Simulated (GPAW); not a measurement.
Runs of GPAW 26.7.0 on SnO2 (Cassiterite). Symmetry: P4_2/mnm, No. 136, tetragonal system. The conventional cell has a = 4.738 Å, b = 4.738 Å, c = 3.187 Å, α = 90.00°, β = 90.00°, γ = 90.00°. Sn (site symmetry mmm) is surrounded by 6 O at 2.05 to 2.06 Å. O (site symmetry m2m) is surrounded by 3 Sn at 2.05 to 2.06 Å. 

| task | level | potentials or basis | spin | cell | k mesh | fermi k mesh | band path | band points | optimizer | fmax | mesh quality | gap on the mesh (eV) | pressure (GPa) | largest force (eV/Å) |
| --- | --- | --- | --- | --- | --- | --- | --- | --- | --- | --- | --- | --- | --- | --- |
| Fermi surface | r2SCAN | GPAW PAW data sets (gpaw-data 1.2.1), pw | off | as given | 6 × 6 × 8 | 10 × 10 × 12 | - | - | - | - | not flagged | 2.02 | 1.8 | 0.21 |
| Fermi surface | TASK | GPAW PAW data sets (gpaw-data 1.2.1), pw | off | as given | 5 × 5 × 7 | 8 × 8 × 12 | - | - | - | - | not flagged | 2.92 | 11.0 | 0.33 |
| band structure | PBE | PAW data sets generated in the run's folder for this functional, pw | off | as given | 4 × 4 × 5 | - | GXMGZRAZ,XR,MA | 100 | - | - | coarse | (b) | 9.6 | 0.25 |
| single point | PBE | GPAW PAW data sets (gpaw-data 1.2.1), pw | off | atoms moved at random, drawn with an rms of 0.05 Å | 6 × 6 × 8 | - | - | - | - | - | not flagged | 1.20 | 9.6 | 1.73 |
| electron localisation function | TASK | GPAW PAW data sets (gpaw-data 1.2.1), pw | off | as given | 5 × 5 × 7 | - | - | - | - | - | not flagged | 2.92 | 11.0 | 0.33 |
| relaxation of cell and atoms | PBE+D3 | GPAW PAW data sets (gpaw-data 1.2.1), pw | off | relaxed | 4 × 4 × 5 | - | - | - | FIRE | 0.02 eV/Å | coarse | (a) | 0.1 | - |
| band structure | BEEF-vdW | GPAW PAW data sets (gpaw-data 1.2.1), pw | SOC, no magnetisation | as given | 4 × 4 × 5 | - | GXMGZRAZ,XR,MA | 60 | - | - | coarse | (c) | - | 0.29 |

Alike in all rows: cutoff (eV) 800; smearing fermi-dirac 0.05 eV.

Question: Fill in the values left out.

Answer: (a) 0.91; (b) 1.31; (c) 1.51.

Caveats: spin-orbit coupling is left out, which moves the levels of the heavy elements (some runs); the PAW data sets were made with another functional, which shifts forces and pressure a little (some runs); the real-space grid changes only in steps as the cell moves (some runs); spin-orbit coupling was added after a scalar SCF, so levels and gaps hold it while energy, forces, pressure and moments don't (some runs); this program's spin-orbit splittings come out too wide for heavy elements (some runs).

A k mesh can miss the band edges, and rows without SOC leave out spin-orbit coupling on Sn.

Timing: 7 timed runs behind this took 3.3 to 17 min of wall time each (median 6.8 min), on one thread of various Arm Neoverse and Intel Xeon processors. Of these: BEEF-vdW band structure, 3.3 min; PBE band structure, 4.6 min; PBE single point, 6.8 min; PBE+D3 cell relaxation, 14 min. Each time covers all that its run computed. The hosts were shared with other jobs, which can slow a run.
